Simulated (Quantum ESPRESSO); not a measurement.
Input of a Quantum ESPRESSO 7.5 run:

pw.in

```
&CONTROL
  calculation = 'scf'
  prefix = 'pwscf'
  outdir = './tmp'
  pseudo_dir = './pseudo'
  tprnfor = .true.
  tstress = .true.
  disk_io = 'nowf'
/
&SYSTEM
  ibrav = 0
  nat = 3
  ntyp = 2
  ecutwfc = 70
  nbnd = 16
  occupations = 'smearing'
  smearing = 'fd'
  degauss = 0.00367493
/
&ELECTRONS
  conv_thr = 6d-10
  electron_maxstep = 120
  mixing_beta = 0.5
/
ATOMIC_SPECIES
Nb    92.9064 Nb_ONCV_PBE-1.2.upf
B     10.8100 B_ONCV_PBE-1.2.upf
CELL_PARAMETERS angstrom
   3.0860000000    0.0000000000    0.0000000000
  -1.5430000000    2.6725543961    0.0000000000
   0.0000000000    0.0000000000    3.3060000000
ATOMIC_POSITIONS crystal
Nb     0.0000000000    0.0000000000    0.0000000000
B      0.6666666667    0.3333333333    0.5000000000
B      0.3333333333    0.6666666667    0.5000000000
K_POINTS automatic
6 6 6 0 0 0
```

Potentials or basis: SG15 PBE 1.2.

Launch:

```bash
$ OMP_NUM_THREADS=1 mpirun -n 4 pw.x -nk 4 -in pw.in > pw.out
```

Problem. What does it give for the pressure?

Solution. 5.6 GPa.

Problem. Estimate the band gap on the k mesh.

Solution. None (metal or under the smearing width).

Stress tensor (GPa, compression positive):
```
5.18 0.00 0.00
0.00 5.18 0.00
0.00 0.00 6.45
```

Caveat: the k mesh is coarse (spacing up to 0.39 Å⁻¹), so the values aren't converged.

Cost: a run of the PBE single point behind this (3 atoms in its input) took 3.4 s of wall time on 4 MPI ranks of Arm Neoverse V1. The host was shared with other jobs.
